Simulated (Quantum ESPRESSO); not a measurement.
NiSe (Sederholmite) under changes of volume

One of the cells (15.545 Å³/atom); the others are scaled copies at fixed shape and fractional positions:

```
Se Ni
1.0
     3.66130    0.00000    0.00000
    -1.83065    3.17078    0.00000
     0.00000    0.00000    5.35620
Se Ni
2 2
Direct
  0.66667 0.33333 0.75000
  0.33333 0.66667 0.25000
  0.00000 0.00000 0.50000
  0.00000 0.00000 0.00000
```

| Item | Value |
| --- | --- |
| Program | Quantum ESPRESSO 7.5 |
| Functional | PBE |
| Potentials or basis | SSSP 1.3 efficiency PBE |
| Cutoff | 748 eV |
| Density cutoff | 5987 eV |
| k mesh | 8 × 8 × 5 |
| Occupations | fermi-dirac, width 0.05 eV |
| Spin | collinear spin, ferromagnetic start |
| Starting moments | [0.0, 0.0, 1.0, 1.0] μB |

```tsv
volume (Å³/atom)	energy over the lowest point (meV/atom)	pressure (GPa)
14.613	22.71	8.2
14.923	9.61	5.1
15.234	?	?
15.545	0.00	-0.2
15.856	2.30	-2.4
16.167	8.64	-4.3
16.478	18.60	-6.1
```

**Question.** What does the run at 15.234 Å³/atom give?

**Answer.** Energy over the lowest point 2.25 meV/atom; pressure 2.3 GPa.

Worked out: A Birch-Murnaghan fit of order 3 (a polynomial in V^(-2/3)) to the other rows has its minimum at 15.54 Å³/atom with B0 = V·E''(V) = 117 GPa and B' = 4.9 at fixed shape and positions, which overstates the stiffness. It gives 2.24 meV/atom at 15.234 Å³/atom, against the run's 2.25, and -dE/dV = 2.4 GPa, against 2.3.

Energies are extrapolated to zero smearing.

Timing: 7 timed runs behind this (PBE single point; inputs of 4 atoms) took 92 s to 2.4 min of wall time each (median 2.2 min), on 2 MPI ranks of Arm Neoverse V1. Launch command: `OMP_NUM_THREADS=1 mpirun -n 2 pw.x -nk 2 -in pw.in > pw.out`. The hosts were shared with other jobs, which can slow a run.
